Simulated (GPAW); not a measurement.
**NdAl in GPAW: convergence with density grid spacing (A)**

Input of the first run (density grid spacing (A) 0.2); the others differ in this setting and in those tied to it:

The input run.py:

```python
from ase import Atoms
from ase.dft.bandgap import bandgap
from ase.io import write
from ase.units import GPa
from gpaw import GPAW, PW

atoms = Atoms(['Nd', 'Al'],
              cell=[[3.73, 0.0, 0.0],
                    [0.0, 3.73, 0.0],
                    [0.0, 0.0, 3.73]],
              scaled_positions=[[0.5, 0.5, 0.5],
                                [0.0, 0.0, 0.0]],
              pbc=True)
atoms.set_initial_magnetic_moments([3.0, 0.0])

calc = GPAW(mode=PW(800),
            h=0.2,
            xc='MGGA_X_R2SCAN+MGGA_C_R2SCAN',
            kpts={'size': (6, 6, 6), 'gamma': True},
            occupations={'name': 'fermi-dirac', 'width': 0.05},
            nbands=21,
            convergence={'density': 1e-05, 'energy': 1e-05},
            maxiter=100,
            txt='gpaw.txt')
atoms.calc = calc
energy = atoms.get_potential_energy()
forces = atoms.get_forces()
stress = atoms.get_stress()
calc.write('gs.gpw')
write('result.traj', atoms)
print(f'Energy: {energy:.6f} eV')
print('Forces (eV/A):')
print(forces.round(4))
print('Stress (GPa):', (stress / GPa).round(3))
print('Moments:', calc.get_magnetic_moments().round(3))
print('Fermi level:', round(calc.get_fermi_level(), 4), 'eV')
print(f'Gap: {bandgap(calc)[0]:.4f} eV, direct: {bandgap(calc, direct=True)[0]:.4f} eV')
```

Potentials or basis: GPAW PAW data sets (gpaw-data 1.2.1), pw.

Run with:

```console
$ OMP_NUM_THREADS=1 python run.py
```

Hardware: 1 thread of Arm Neoverse V1 (shared host).

| density grid spacing (A) | energy less the tightest run, at zero smearing (meV/atom) | SCF cycles | CPU time (s) | peak memory (GiB) |
| --- | --- | --- | --- | --- |
| 0.24 | refused | - | - | - |
| 0.2 | 0.11 | 23 | 120 | 0.99 |
| 0.17 | 0.02 | 22 | 220 | 1 |
| 0.15 | 0.00 | 22 | 210 | 1 |
| 0.13 | 0.00 | 22 | 410 | 1.1 |
| 0.11 | timed out after 650 s | - | - | - |
| 0.09 | timed out after 180 s | - | - | - |

Against the tightest run, the energy stays within 1 meV/atom from 0.2 on. The tightest run that finished is the yardstick and may itself not be fully converged.

Caveat, for the tightest run too: one-centre terms of the f shell are cut off; the magnetic or orbital state may not be the lowest; the PAW data sets were made with another functional, which shifts forces and pressure a little; spin-orbit coupling is left out, which moves the levels of the heavy elements; without U or exact exchange the f levels are misplaced, which can close gaps and shift moments and volumes. The state reached can hang on the start; a lower one may exist.
